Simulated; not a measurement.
# ZrRu: LDA, GGA and meta-GGA on one cell

Aim: hold the geometry of ZrRu and change the functional (LDA, PBEsol, r²SCAN), with LAPW and PAW, to see how pressure and electronic structure move.

Computed with an electronic-structure code (DFT, scalar-relativistic, functionals as named in each step, unless a step's input says otherwise).

## (1) The starting structure

The structure is cubic, space group Pm-3m (No. 221). Conventional cell: a = 3.250 Å, b = 3.250 Å, c = 3.250 Å, α = 90.00°, β = 90.00°, γ = 90.00°. Zr (site symmetry m-3m) has 8 Ru at 2.81 Å as nearest neighbours. Around Ru (site symmetry m-3m) lie 8 Zr at 2.81 Å.

Structure file:

```cif
data_structure
_symmetry_space_group_name_H-M 'Pm-3m'
_symmetry_Int_Tables_number 221
_cell_length_a 3.2500
_cell_length_b 3.2500
_cell_length_c 3.2500
_cell_angle_alpha 90.000
_cell_angle_beta 90.000
_cell_angle_gamma 90.000
_cell_volume 34.33
loop_
_atom_site_label
_atom_site_type_symbol
_atom_site_symmetry_multiplicity
_atom_site_Wyckoff_symbol
_atom_site_fract_x
_atom_site_fract_y
_atom_site_fract_z
_atom_site_occupancy
Zr1 Zr 1 b 0.50000 0.50000 0.50000 1
Ru1 Ru 1 a 0.00000 0.00000 0.00000 1
```

The file gives the conventional cell by its symmetry; the runs use the cell typed in the input.

Atoms are numbered in the order of the input: Zr1, Ru2.

## (2) LDA, LAPW

Input file input.yaml:

```yaml
crystal:
  lattice:
    - [3.25, 0.0, 0.0]
    - [0.0, 3.25, 0.0]
    - [0.0, 0.0, 3.25]
  atoms:
    - { symbol: Zr, position: [0.5, 0.5, 0.5] }
    - { symbol: Ru, position: [0.0, 0.0, 0.0] }
kpoints:
  mp_grid: { grid: [13, 13, 13] }
  band_path:
    path:
      - [0.0, 0.0, 0.0]
      - [0.0, 0.5, 0.0]
      - [0.5, 0.5, 0.0]
      - [0.0, 0.0, 0.0]
      - [0.5, 0.5, 0.5]
      - [0.0, 0.5, 0.0]
      - [0.5, 0.5, 0.5]
      - [0.5, 0.5, 0.0]
    npoints: 5
scf:
  occupations: { method: fermi_dirac, width: 0.08 }
hamiltonian:
  xc: lda
  pseudopotentials: { kind: all_electron, lapw: { basis_error: 0.001 } }
output:
  forces: true
  stress: true
  eigenvalues: true
```

The log of the run, cut to the lines that bear on the results:

```text
LAPW: plane waves up to 7.793 Å⁻¹, error target 1.0e-3 eV per atom; small_component_spin mean_spin; Zr in spheres of 1.367 Å, 28 of its electrons in bands, Dirac shells []; Ru in spheres of 1.447 Å, 26 of its electrons in bands, Dirac shells []
[...]
Pseudopotentials: kind: all_electron
Pseudopotential: Zr, LAPW, valence charge 28, Koelling and Harmon's equation, gaussian nucleus
Pseudopotential: Ru, LAPW, valence charge 26, Koelling and Harmon's equation, gaussian nucleus
Functional definition: SPW92
[...]
Crystal: 2 atoms, lattice volume = 34.328 Å³
Basis set: ecut = 231.4041860554183 eV, 257 PW (Γ), exchange–correlation at level 2
Bands: 33, of which v1, the nominal top of the filled ones, is band 27 counted from 1 (26 counted from 0)
Symmetry: 48 space group operations
Space group: Pm-3m (ITA 221), of the structure as read, at distance tolerance 3.3e-5 Å
k-points: 84 of 2197
[...]
SCF iter   1: F=—  HF=-220998.034857 eV  |F-HF|=—  |Δ(HF+E_count)|=         —  Δρ=4.40e-2  dr2=7.40e-1  ethr=1.37e-3  ⟨swp⟩=2.0  Hψ=17253  notcnv=0
[...]
the basis was enlarged: its passes take 367.1 KiB over the memory plan, 1 of 1 planned eigensolver slots
[...]
SCF iter  12: F=-220997.063199 eV  HF=-220997.063199 eV  |F-HF|=1.14e-8  |Δ(HF+E_count)|=   8.20e-8  Δρ=5.18e-6  dr2=1.19e-8  ethr=6.47e-10  ⟨swp⟩=2.0  Hψ=8281  notcnv=0
[...]
NSCF: frozen V_eff on 36 k-points
SCF converged after 12 iterations
Free energy (F): -220997.063199 eV
[...]
E sigma→0 (E₀):  -220997.056627 eV
Entropy (-TS):   -0.013143 eV (-6.572 meV/atom)
Fermi energy:    20.763667 eV
[...]
--- Forces (eV/Å), atoms counted from 1 ---
  atom   1  Zr     0.00000000     0.00000000    -0.00000000
  atom   2  Ru    -0.00000000    -0.00000000     0.00000000
[...]
--- Stress (GPa, compression-positive) ---
       -7.387501       0.000000       0.000000
        0.000000      -7.387501       0.000000
        0.000000       0.000000      -7.387501
  P = ⅓ Tr σ = -7.3875 GPa (-73.875 kbar)
--- Band table (eV; the first three rows and the last of 84) ---
[...]
```

Wall time 32 s (1 thread, shared host).

Read from it: pressure -7.39 GPa; no gap.

## (3) LDA, PAW

Changes to input.yaml since step 2:

```diff
@@ -25,3 +25,3 @@
   xc: lda
-  pseudopotentials: { kind: all_electron, lapw: { basis_error: 0.001 } }
+  pseudopotentials: { kind: paw }
 output:
@@ -30 +30,2 @@
   eigenvalues: true
+  efg: { contact_densities: true }
```

The log of the run, cut to the lines that bear on the results:

```text
Zr, Ru: output.efg is read without spin–orbit coupling, which moves field gradients at and beside such atoms by some per cent and up to a factor of two; PAW files take it under magnetization.noncollinear and magnetization.spin_orbit
[...]
Pseudopotentials: kind: paw
Pseudopotential: Zr, paw, valence charge 12, recommended cutoff 420 eV (normal)
Pseudopotential: Ru, paw, valence charge 16, recommended cutoff 420 eV (normal)
[... 1 set-up line as earlier in the session ...]
[...]
Crystal: 2 atoms, lattice volume = 34.328 Å³
Basis set: ecut = 420 eV, 691 PW (Γ)
Bands: 18, of which v1, the nominal top of the filled ones, is band 14 counted from 1 (13 counted from 0)
[... 2 set-up lines as earlier in the session ...]
k-points: 84 of 2197
[...]
  atom   1  Zr     0.00000000     0.00000000    -0.00000000
  atom   2  Ru    -0.00000000    -0.00000000     0.00000000
[...]
--- Stress (GPa, compression-positive) ---
       -7.424249      -0.000000       0.000000
       -0.000000      -7.424249       0.000000
        0.000000       0.000000      -7.424249
  P = ⅓ Tr σ = -7.4242 GPa (-74.242 kbar)
--- PAW observables at the nuclei: V_zz in 10²¹ V/m², potentials from the cell's mean, atoms counted from 1 ---
  atom   1  Zr V_zz =    +0.000000   η = 0.0000   by run symmetry: forbidden
            electrostatic potential = -5933.868062 V   contact ρ = 488394.418679 e/Å³
  atom   2  Ru V_zz =    -0.000000   η = 0.0000   by run symmetry: forbidden
            electrostatic potential = -6801.043654 V   contact ρ = 716484.594006 e/Å³
--- Band table (eV; the first three rows and the last of 84) ---
  k-point 0: bands = ["-53.7390", "-30.0575", "-23.7805", "-23.7805", "-23.7805", "-7.9386", "-7.9386", "-7.9386", "11.9021", "13.8257", "13.8257", "17.0509", "17.0509", "17.0509", "20.4382", "20.4382", "23.5371", "23.5371"]
[...]
```

Run time: 5.9 s. Hardware: 1 thread, shared host.

Read from it: pressure -7.42 GPa; no gap.

## (4) PBEsol, LAPW

Changes to input.yaml since step 3:

```diff
@@ -24,4 +24,4 @@
 hamiltonian:
-  xc: lda
-  pseudopotentials: { kind: paw }
+  xc: pbesol
+  pseudopotentials: { kind: all_electron, lapw: { basis_error: 0.001 } }
 output:
@@ -30,2 +30 @@
   eigenvalues: true
-  efg: { contact_densities: true }
```

The log of the run, cut to the lines that bear on the results:

```text
LAPW: plane waves up to 7.808 Å⁻¹, error target 1.0e-3 eV per atom; small_component_spin mean_spin; Zr in spheres of 1.369 Å, 28 of its electrons in bands, Dirac shells []; Ru in spheres of 1.445 Å, 26 of its electrons in bands, Dirac shells []
[...]
[... 3 set-up lines as earlier in the session ...]
Functional definition: PBEsol
[...]
Crystal: 2 atoms, lattice volume = 34.328 Å³
Basis set: ecut = 232.265488681481 eV, 257 PW (Γ), exchange–correlation at level 2
Bands: 33, of which v1, the nominal top of the filled ones, is band 27 counted from 1 (26 counted from 0)
[... 2 set-up lines as earlier in the session ...]
k-points: 84 of 2197
[...]
the basis was enlarged: its passes take 382.1 KiB over the memory plan, 1 of 1 planned eigensolver slots
[...]
SCF iter  12: F=-221106.221224 eV  HF=-221106.221224 eV  |F-HF|=1.05e-8  |Δ(HF+E_count)|=   4.80e-8  Δρ=5.03e-6  dr2=1.03e-8  ethr=4.70e-10  ⟨swp⟩=2.0  Hψ=8280  notcnv=0
[...]
NSCF: frozen V_eff on 36 k-points
SCF converged after 12 iterations
Free energy (F): -221106.221224 eV
[...]
E sigma→0 (E₀):  -221106.214912 eV
Entropy (-TS):   -0.012624 eV (-6.312 meV/atom)
Fermi energy:    20.915349 eV
[...]
--- Forces (eV/Å), atoms counted from 1 ---
  atom   1  Zr    -0.00000000    -0.00000000     0.00000000
  atom   2  Ru    -0.00000000     0.00000000    -0.00000000
[...]
--- Stress (GPa, compression-positive) ---
       -3.160205       0.000000       0.000000
        0.000000      -3.160205       0.000000
        0.000000       0.000000      -3.160205
  P = ⅓ Tr σ = -3.1602 GPa (-31.602 kbar)
--- Band table (eV; the first three rows and the last of 84) ---
[...]
```

Run time: 32 s. Hardware: 1 thread, shared host.

Read from it: pressure -3.16 GPa; no gap.

## (5) PBEsol, PAW

Changes to input.yaml since step 4:

```diff
@@ -25,3 +25,3 @@
   xc: pbesol
-  pseudopotentials: { kind: all_electron, lapw: { basis_error: 0.001 } }
+  pseudopotentials: { kind: paw }
 output:
@@ -30 +30,2 @@
   eigenvalues: true
+  efg: { contact_densities: true }
```

The log of the run, cut to the lines that bear on the results:

```text
Zr, Ru: output.efg is read without spin–orbit coupling, which moves field gradients at and beside such atoms by some per cent and up to a factor of two; PAW files take it under magnetization.noncollinear and magnetization.spin_orbit
[...]
[... 4 set-up lines as earlier in the session ...]
[...]
Crystal: 2 atoms, lattice volume = 34.328 Å³
Basis set: ecut = 420 eV, 691 PW (Γ), exchange–correlation on 48×48×48 points (8 copies of the dense FFT grid, shifted against one another)
Bands: 18, of which v1, the nominal top of the filled ones, is band 14 counted from 1 (13 counted from 0)
[... 2 set-up lines as earlier in the session ...]
k-points: 84 of 2197
[...]
  atom   1  Zr     0.00000000    -0.00000000     0.00000000
  atom   2  Ru    -0.00000000     0.00000000    -0.00000000
[...]
--- Stress (GPa, compression-positive) ---
       -3.158623       0.000000      -0.000000
        0.000000      -3.158623       0.000000
        0.000000       0.000000      -3.158623
  P = ⅓ Tr σ = -3.1586 GPa (-31.586 kbar)
--- PAW observables at the nuclei: V_zz in 10²¹ V/m², potentials from the cell's mean, atoms counted from 1 ---
  atom   1  Zr V_zz =    +0.000000   η = 0.0000   by run symmetry: forbidden
            electrostatic potential = -5933.614888 V   contact ρ = 489732.121563 e/Å³
  atom   2  Ru V_zz =    +0.000000   η = 0.0000   by run symmetry: forbidden
            electrostatic potential = -6800.879963 V   contact ρ = 718378.330482 e/Å³
--- Band table (eV; the first three rows and the last of 84) ---
  k-point 0: bands = ["-53.6603", "-29.9192", "-23.6690", "-23.6690", "-23.6690", "-7.7808", "-7.7808", "-7.7808", "12.0425", "13.9746", "13.9746", "17.2062", "17.2062", "17.2062", "20.6119", "20.6119", "23.7117", "23.7117"]
[...]
```

Wall time 6.1 s (1 thread, shared host).

Result: pressure -3.16 GPa; no gap.

## (6) r²SCAN, LAPW

Changes to input.yaml since step 5:

```diff
@@ -24,4 +24,4 @@
 hamiltonian:
-  xc: pbesol
-  pseudopotentials: { kind: paw }
+  xc: r2scan
+  pseudopotentials: { kind: all_electron, lapw: { basis_error: 0.001 } }
 output:
@@ -30,2 +30 @@
   eigenvalues: true
-  efg: { contact_densities: true }
```

The log of the run, cut to the lines that bear on the results:

```text
LAPW: plane waves up to 7.813 Å⁻¹, error target 1.0e-3 eV per atom; small_component_spin mean_spin; Zr in spheres of 1.370 Å, 28 of its electrons in bands, Dirac shells []; Ru in spheres of 1.445 Å, 26 of its electrons in bands, Dirac shells []
[...]
[... 3 set-up lines as earlier in the session ...]
Functional definition: r2SCAN
[...]
Crystal: 2 atoms, lattice volume = 34.328 Å³
Basis set: ecut = 232.54630491547547 eV, 257 PW (Γ), exchange–correlation at level 3
Bands: 33, of which v1, the nominal top of the filled ones, is band 27 counted from 1 (26 counted from 0)
[... 2 set-up lines as earlier in the session ...]
k-points: 84 of 2197
[...]
the basis was enlarged: its passes take 4.0 MiB over the memory plan, 1 of 1 planned eigensolver slots
[...]
SCF iter  12: F=-221256.857432 eV  HF=-221256.857432 eV  |F-HF|=5.82e-10  |Δ(HF+E_count)|=   2.17e-8  Δρ=2.38e-6  dr2=2.84e-9  dr2_τ=2.80e-9  ethr=1.81e-10  ⟨swp⟩=2.0  Hψ=8271  notcnv=0
[...]
NSCF: frozen V_eff on 36 k-points
SCF converged after 12 iterations
Free energy (F): -221256.857432 eV
[...]
E sigma→0 (E₀):  -221256.852068 eV
Entropy (-TS):   -0.010728 eV (-5.364 meV/atom)
Fermi energy:    21.098883 eV
[...]
--- Forces (eV/Å), atoms counted from 1 ---
  atom   1  Zr    -0.00000000     0.00000000     0.00000000
  atom   2  Ru    -0.00000000     0.00000000     0.00000000
[...]
--- Stress (GPa, compression-positive) ---
        1.682387       0.000000       0.000000
        0.000000       1.682387       0.000000
        0.000000       0.000000       1.682387
  P = ⅓ Tr σ = 1.6824 GPa (16.824 kbar)
--- Band table (eV; the first three rows and the last of 84) ---
[...]
```

Wall time 39 s (1 thread, shared host).

Result: pressure 1.68 GPa; no gap.

## (7) r²SCAN, PAW

Changes to input.yaml since step 6:

```diff
@@ -25,3 +25,3 @@
   xc: r2scan
-  pseudopotentials: { kind: all_electron, lapw: { basis_error: 0.001 } }
+  pseudopotentials: { kind: paw }
 output:
@@ -30 +30,2 @@
   eigenvalues: true
+  efg: { contact_densities: true }
```

The log of the run, cut to the lines that bear on the results:

```text
Zr, Ru: output.efg is read without spin–orbit coupling, which moves field gradients at and beside such atoms by some per cent and up to a factor of two; PAW files take it under magnetization.noncollinear and magnetization.spin_orbit
[...]
[... 1 set-up line as earlier in the session ...]
Pseudopotential: Zr, paw, valence charge 12, recommended cutoff 500 eV (meta_gga)
Pseudopotential: Ru, paw, valence charge 16, recommended cutoff 500 eV (meta_gga)
[... 1 set-up line as earlier in the session ...]
[...]
Crystal: 2 atoms, lattice volume = 34.328 Å³
Basis set: ecut = 500 eV, 895 PW (Γ), exchange–correlation on 96×96×96 points (64 copies of the dense FFT grid, shifted against one another)
Bands: 18, of which v1, the nominal top of the filled ones, is band 14 counted from 1 (13 counted from 0)
[... 2 set-up lines as earlier in the session ...]
[...]
  atom   1  Zr     0.00000000     0.00000000    -0.00000000
  atom   2  Ru     0.00000000     0.00000000     0.00000000
[...]
--- Stress (GPa, compression-positive) ---
        1.704251      -0.000000       0.000000
        0.000000       1.704251       0.000000
        0.000000       0.000000       1.704251
  P = ⅓ Tr σ = 1.7043 GPa (17.043 kbar)
--- PAW observables at the nuclei: V_zz in 10²¹ V/m², potentials from the cell's mean, atoms counted from 1 ---
  atom   1  Zr V_zz =    +0.000000   η = 0.0000   by run symmetry: forbidden
            electrostatic potential = -5932.931774 V   contact ρ = 490178.902686 e/Å³
  atom   2  Ru V_zz =    -0.000000   η = 0.0000   by run symmetry: forbidden
            electrostatic potential = -6800.723349 V   contact ρ = 718996.425689 e/Å³
--- Band table (eV; the first three rows and the last of 84) ---
  k-point 0: bands = ["-55.7757", "-31.6550", "-24.9853", "-24.9853", "-24.9853", "-8.7762", "-8.7762", "-8.7762", "11.8453", "13.9367", "13.9367", "17.1954", "17.1954", "17.1954", "20.9714", "20.9714", "24.0486", "24.0486"]
[...]
```

Run time: 10 s. Hardware: 1 thread, shared host.

This run gives: pressure 1.70 GPa; no gap.

## (8) Comparison

```
         run  pressure (GPa)  SCF cycles, all passes   time
   LDA, LAPW           -7.39                      12   32 s
    LDA, PAW           -7.42                       6  5.9 s
PBEsol, LAPW           -3.16                      12   32 s
 PBEsol, PAW           -3.16                       6  6.1 s
r²SCAN, LAPW            1.68                      12   39 s
 r²SCAN, PAW            1.70                       7   10 s
```

## (9) Results

```
               quantity      value
   pressure, LDA (LAPW)  -7.39 GPa
pressure, PBEsol (LAPW)  -3.16 GPa
pressure, r²SCAN (LAPW)   1.68 GPa
```

In words: LAPW pressures run LDA (-7.4 GPa) < PBEsol (-3.2 GPa) < r²SCAN (1.7 GPa); a lower pressure means a smaller equilibrium volume. Over the pairs set side by side here (LDA, PBEsol, r²SCAN), PAW stays within 0.04 GPa of LAPW.

Hardware for the timed runs behind this: one thread of Arm Neoverse V1 (where recorded). Some machines were shared, and the program was a development build.
